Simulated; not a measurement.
# SnS2 (Berndtite-2T) (P-3m1): settings compared, part 2 of 2

The steps go on from the part before.

## (4) Relaxation of the atoms, revPBE+D3(BJ)+ATM (atoms moved at random, drawn with an rms of 0.1 Å)

File run.py:

```python
import json

import ase.io
import numpy as np

import dft as az

atoms = ase.io.read("POSCAR", format="vasp")

calculation = (
    az.Crystal.from_ase(atoms)
    .symmetry(detect=False)
    .calculation()
    .kpoints(7, 7, 4)
    .functional("revpbe", dispersion="d3bjatm")
    .pseudopotentials(kind="nc", accuracy="standard")
    .scf(tolerance=1e-09)
    .occupations(method="tetrahedron")
    .relax(force_tolerance=0.01, max_steps=40)
    .forces()
    .stress()
)
outcome = calculation.run(threads=2, events_out="events.jsonl")

report = outcome.report
for line in open("events.jsonl"):
    event = json.loads(line)
    if event["event"] == "scf_iter":
        d = event["data"]
        print(f"SCF {d['iter']:3d}  HF = {d['harris_foulkes_ev']:.6f} eV  dr2 = {d['dr2_ev']:.2e} eV")
    elif event["event"] in ("relax_step", "md_step"):
        d = event["data"]
        print(f"{event['event']} {d['step']:3d}  E = {d['lagrangian_ev']:.6f} eV")
np.set_printoptions(precision=5, suppress=True, linewidth=110)
print("converged:", report["converged"], "after", report["n_iterations"], "iterations")
print(f"free energy {report['free_energy_ev']:.6f} eV, Fermi level {report['fermi_energy_ev']:.4f} eV")
for key in ("band_edges_ev", "magnetization_mub", "site_moments_mub", "site_moments_nc_mub", "forces_ev_ang",
                "stress_gpa"):
    if report.get(key) is not None:
        print(key, np.array(report[key]), sep="\n")
```

File POSCAR:

```
SnS2
1.0
    3.6390000000      0.0000000000      0.0000000000
   -1.8195000000      3.1514664444      0.0000000000
    0.0000000000      0.0000000000      5.8680000000
Sn S
1 2
Direct
    0.0143680000     -0.0045860000     -0.0009270000
    0.6936930000      0.3501560000      0.7451720000
    0.3400230000      0.6824060000      0.2493080000
```

Potentials or basis: PseudoDojo standard.

Command:

```sh
> python run.py
```

Log:

```text
DeckWarning: relax: with tetrahedron occupations the Hellmann–Feynman forces and the energy need not agree along the walk (scf.occupations.method in the input reference, under Limitations); prefer a smearing scheme for the relaxation and re-run the relaxed geometry with tetrahedron occupations for the final energies/DOS
DeckWarning: output.forces, output.stress, relax.cell or npt_langevin: where a Kohn–Sham band that disperses or a degenerate level is filled in part under the method tetrahedron, the forces or the stress that this run publishes need not agree with its energy (scf.occupations.method in the input reference, under Limitations); prefer a smearing scheme for the forces or the stress
DeckWarning: basis.ecutwfc = 979.609905 eV, auto-derived from the records' recommended cutoffs: set by Sn (normal level)
DeckWarning: output.stress: scf.convergence.dr2_threshold = 1e-9 eV is looser than the 3e-10 eV advised for a printed stress (1e-10 eV for each atom of the cell: 3). What an SCF threshold leaves in a stress goes as its square root, and in the free energy as the threshold itself, and one threshold admits the most on a small cell: of the crystals measured, under no hybrid functional and no lock of the moments, on runs that ended wi [...]
PlacementWarning: RAYON_NUM_THREADS=2 ignored (pool sized by the plan → 2); use plan(threads=…)
SCF   1  HF = -2748.422822 eV  dr2 = 9.13e-01 eV
SCF   2  HF = -2748.228953 eV  dr2 = 2.05e-01 eV
SCF   3  HF = -2748.212307 eV  dr2 = 6.12e-03 eV
SCF   4  HF = -2748.217153 eV  dr2 = 1.97e-03 eV
SCF   5  HF = -2748.216807 eV  dr2 = 1.93e-04 eV
SCF   6  HF = -2748.217031 eV  dr2 = 1.03e-04 eV
SCF   7  HF = -2748.217008 eV  dr2 = 1.33e-05 eV
SCF   8  HF = -2748.217011 eV  dr2 = 3.06e-07 eV
SCF   9  HF = -2748.217018 eV  dr2 = 2.41e-08 eV
SCF  10  HF = -2748.217018 eV  dr2 = 3.26e-09 eV
SCF  11  HF = -2748.217018 eV  dr2 = 2.39e-10 eV
relax_step   1  E = -2748.217018 eV
SCF   1  HF = -2748.241880 eV  dr2 = 7.33e-03 eV
SCF   2  HF = -2748.240330 eV  dr2 = 1.45e-03 eV
SCF   3  HF = -2748.240129 eV  dr2 = 1.05e-04 eV
SCF   4  HF = -2748.240132 eV  dr2 = 6.45e-06 eV
SCF   5  HF = -2748.240132 eV  dr2 = 6.33e-07 eV
SCF   6  HF = -2748.240146 eV  dr2 = 8.56e-08 eV
SCF   7  HF = -2748.240146 eV  dr2 = 3.07e-09 eV
SCF   8  HF = -2748.240146 eV  dr2 = 2.73e-10 eV
relax_step   2  E = -2748.240146 eV
SCF   1  HF = -2748.245501 eV  dr2 = 1.48e-03 eV
SCF   2  HF = -2748.245177 eV  dr2 = 2.43e-04 eV
SCF   3  HF = -2748.245148 eV  dr2 = 2.54e-05 eV
SCF   4  HF = -2748.245158 eV  dr2 = 1.22e-06 eV
SCF   5  HF = -2748.245173 eV  dr2 = 1.83e-07 eV
SCF   6  HF = -2748.245173 eV  dr2 = 1.23e-08 eV
SCF   7  HF = -2748.245173 eV  dr2 = 1.08e-09 eV
SCF   8  HF = -2748.245173 eV  dr2 = 1.74e-10 eV
relax_step   3  E = -2748.245173 eV
converged: True after 8 iterations
free energy -2748.245173 eV, Fermi level 6.8231 eV
band_edges_ev
[6.82306 8.3191 ]
magnetization_mub
0.0
forces_ev_ang
[[-0.00239 -0.0003   0.00223]
 [ 0.00076 -0.00043  0.00206]
 [ 0.00163  0.00072 -0.00429]]
stress_gpa
[[ 0.18561 -0.00031  0.00251]
 [-0.00031  0.18644  0.00335]
 [ 0.00251  0.00335 -1.16253]]
```

Wall time 45 s (2 threads of Arm Neoverse V2, shared host); peak memory 0.68 GiB.

What came out:

```
Free energy                  : -2748.2452 eV
Energy gained by relaxing    : 9.4 meV/atom
Ionic steps                  : 3
Pressure after relaxing      : -0.3 GPa
Largest force after relaxing : 0.005 eV/Å
Band gap on the k mesh       : 1.50 eV, indirect (least direct gap 1.94 eV)
```

Forces in eV/Å, atoms in the order of the input:
```
Sn  -0.002  0.000  0.002
S    0.001  0.000  0.002
S    0.002  0.001 -0.004
```

The path:
```tsv
step	energy change (eV)	largest force (eV/Å)
1	0.0000	0.5749
2	-0.0231	0.2254
3	-0.0282	0.0046
```

Final structure:
```cif
data_structure
_symmetry_space_group_name_H-M 'P 1'
_symmetry_Int_Tables_number 1
_cell_length_a 3.6390
_cell_length_b 3.6390
_cell_length_c 5.8680
_cell_angle_alpha 90.000
_cell_angle_beta 90.000
_cell_angle_gamma 120.000
_cell_volume 67.30
loop_
_atom_site_label
_atom_site_type_symbol
_atom_site_fract_x
_atom_site_fract_y
_atom_site_fract_z
_atom_site_occupancy
Sn1 Sn 0.01610 0.00934 0.99784 1
S1 S 0.68270 0.34269 0.74397 1
S2 S 0.34928 0.67595 0.25175 1
```

Caveat: the potentials were made for another functional, which shifts forces and pressure; odd divisions of the mesh miss points on the zone boundary, where band edges often lie, so the gap on the mesh can be too wide; spin-orbit coupling is left out, which moves the levels of the heavy elements; with tetrahedron occupations forces and stress needn't match the slope of the energy; the thresholds are loose for stress.

## (5) Atomic charges, HSE03

Edit run.py of step 4 so:

```diff
@@ -7,3 +7,4 @@
 
-atoms = ase.io.read("POSCAR", format="vasp")
+atoms = ase.io.read("SnS2.cif")
+atoms.info.pop("occupancy", None)
 
@@ -11,12 +12,13 @@
     az.Crystal.from_ase(atoms)
-    .symmetry(detect=False)
     .calculation()
-    .kpoints(7, 7, 4)
-    .functional("revpbe", dispersion="d3bjatm")
-    .pseudopotentials(kind="nc", accuracy="standard")
-    .scf(tolerance=1e-09)
-    .occupations(method="tetrahedron")
-    .relax(force_tolerance=0.01, max_steps=40)
+    .basis(cutoff=200.0)
+    .kpoints(5, 5, 3)
+    .functional(exchange="pbe", correlation="pbe", exact_fraction=0.25, screening=0.3)
+    .pseudopotentials(kind="paw", partial_waves="polarizable")
+    .occupations(method="gaussian", width=0.01)
+    .populations(orbitals="intrinsic")
+    .bader_charges()
     .forces()
     .stress()
+    .band_table(publish=True)
 )
```

File SnS2.cif:

```cif
data_SnS2
_cell_length_a 3.63900000
_cell_length_b 3.63900000
_cell_length_c 5.86800000
_cell_angle_alpha 90.00000000
_cell_angle_beta 90.00000000
_cell_angle_gamma 120.00000000
_space_group_name_H-M_alt 'P-3m1'
_space_group_name_Hall '-P 3 2"'
_space_group_IT_number 164
loop_
_space_group_symop_operation_xyz
'x,y,z'
'-x,-y,-z'
'-y,x-y,z'
'y,-x+y,-z'
'-x+y,-x,z'
'x-y,x,-z'
'y,x,-z'
'-y,-x,z'
'x-y,-y,-z'
'-x+y,y,z'
'-x,-x+y,-z'
'x,x-y,z'
loop_
_atom_site_label
_atom_site_type_symbol
_atom_site_symmetry_multiplicity
_atom_site_Wyckoff_symbol
_atom_site_fract_x
_atom_site_fract_y
_atom_site_fract_z
_atom_site_occupancy
Sn1 Sn 1 a 0.0000000000 0.0000000000 0.0000000000 1
S1 S 2 d 0.6666666667 0.3333333333 0.7500000000 1
```

Potentials or basis: built-in PAW polarizable.

Command:

```sh
> python run.py
```

Log:

```text
DeckWarning: basis.ecutwfc = 200 eV is below the records' recommended 420 eV, and the density's cutoff is lower with it unless basis.ecutrho_ratio is high enough to keep the records' density cutoff: compare with a run at a higher cutoff
DeckWarning: output.stress: scf.convergence.dr2_threshold = 1e-7 eV (the SCF's general default) is looser than the 3e-10 eV advised for a printed stress (1e-10 eV for each atom of the cell: 3). What an SCF threshold leaves in a stress goes as its square root, and in the free energy as the threshold itself, and one threshold admits the most on a small cell: of the crystals measured, under no hybrid functional and no lock of the mo [...]
DeckWarning: output.stress: scf.exx.energy_threshold = 1e-6 eV is looser than the 3e-8 eV advised for a stress under a hybrid functional (1e-8 eV for each atom of the cell: 3). Every SCF of the exchange loop can meet its threshold on dr2 while the loop round them stops early: no threshold on dr2 bounds what that leaves in the stress. Set scf.exx.energy_threshold to 3e-8 eV or tighter. The threshold is the loop's pass mark: a loop [...]
PlacementWarning: RAYON_NUM_THREADS=2 ignored (pool sized by the plan → 2); use plan(threads=…)
SCF   1  HF = -7823.904903 eV  dr2 = 3.46e-01 eV
SCF   2  HF = -7823.620023 eV  dr2 = 4.18e-02 eV
SCF   3  HF = -7823.611491 eV  dr2 = 2.82e-02 eV
SCF   4  HF = -7823.604614 eV  dr2 = 1.20e-03 eV
SCF   5  HF = -7823.604719 eV  dr2 = 8.82e-05 eV
SCF   1  HF = -7828.706922 eV  dr2 = 1.51e-02 eV
SCF   2  HF = -7828.702997 eV  dr2 = 2.26e-03 eV
SCF   3  HF = -7828.709182 eV  dr2 = 2.35e-04 eV
SCF   4  HF = -7828.709138 eV  dr2 = 1.14e-05 eV
SCF   5  HF = -7828.709222 eV  dr2 = 3.59e-06 eV
SCF   6  HF = -7828.709221 eV  dr2 = 1.67e-07 eV
SCF   1  HF = -7828.709081 eV  dr2 = 3.84e-07 eV
SCF   2  HF = -7828.709081 eV  dr2 = 4.74e-08 eV
SCF   3  HF = -7828.709081 eV  dr2 = 8.99e-09 eV
SCF   4  HF = -7828.709081 eV  dr2 = 2.86e-10 eV
converged: True after 15 iterations
free energy -7828.709081 eV, Fermi level 7.1847 eV
band_edges_ev
[6.17259 8.19686]
magnetization_mub
0.0
forces_ev_ang
[[ 0.       0.       0.     ]
 [-0.       0.       0.25948]
 [ 0.      -0.      -0.25948]]
stress_gpa
[[ 1.62331 -0.       0.     ]
 [-0.       1.62331 -0.     ]
 [ 0.      -0.       0.05429]]
```

It took 15 s on 2 threads of Arm Neoverse V2, shared host; peak memory 0.67 GiB.

The run converged, but some of its settings lie outside the range that counts as converged (typed here: basis.ecutwfc = 200 eV), so its numbers aren't taken as properties of the crystal.

What came out:

- Free energy: -7828.7091 eV
- Pressure: 1.1 GPa
- Largest force: 0.259 eV/Å
- Band gap on the k mesh: 2.02 eV, indirect (least direct gap 2.59 eV)
- Bader charges: Sn +1.71; S -0.86 e

Caveat: odd divisions of the mesh miss points on the zone boundary, where band edges often lie, so the gap on the mesh can be too wide; the pressure holds a Pulay correction of +76.0 GPa for the finite cutoff; the PAW data sets were made with another functional, which shifts forces and pressure a little; spin-orbit coupling is left out, which moves the levels of the heavy elements; the cutoff lies under the one recommended for these potentials; the thresholds are loose for stress.

## (6) Overview

| task | level | potentials or basis | cell | k mesh | cutoff (eV) | smearing | driver | other keys | gap on the mesh (eV) | pressure (GPa) | largest force (eV/Å) |
| --- | --- | --- | --- | --- | --- | --- | --- | --- | --- | --- | --- |
| single point | PBEsol+D3(BJ) | built-in PAW | cell strained at random at fixed volume | 6 × 7 × 4 | 420 | gaussian 0.1 eV | calculator | - | 1.25 | -0.8 | 0.21 |
| single point | PBEsol+D3(BJ) | built-in PAW | cell strained at random at fixed volume | 6 × 7 × 4 | 420 | gaussian 0.1 eV | - | - | 1.25 | -0.8 | 0.21 |
| relaxation of the atoms | revPBE+D3(BJ)+ATM | PseudoDojo standard | atoms relaxed from: atoms moved at random, drawn with an rms of 0.1 Å | 7 × 7 × 4 | 980 | tetrahedron | chain | scf.occupations.width = left out; … | 1.50 | -0.3 | - |

Alike in all rows: no spin polarisation.

Caveats: odd divisions of the mesh miss points on the zone boundary, where band edges often lie, so the gap on the mesh can be too wide; spin-orbit coupling is left out, which moves the levels of the heavy elements; the PAW data sets come from PBE, with cores solved anew for the run's functional, which leaves a small shift of forces and pressure (some runs); the potentials were made for another functional, which shifts forces and pressure (some runs); with tetrahedron occupations forces and stress needn't match the slope of the energy (some runs); the thresholds are loose for stress (some runs).

Total energies depend on the potentials used, so only differences within one code and one set of settings carry meaning.
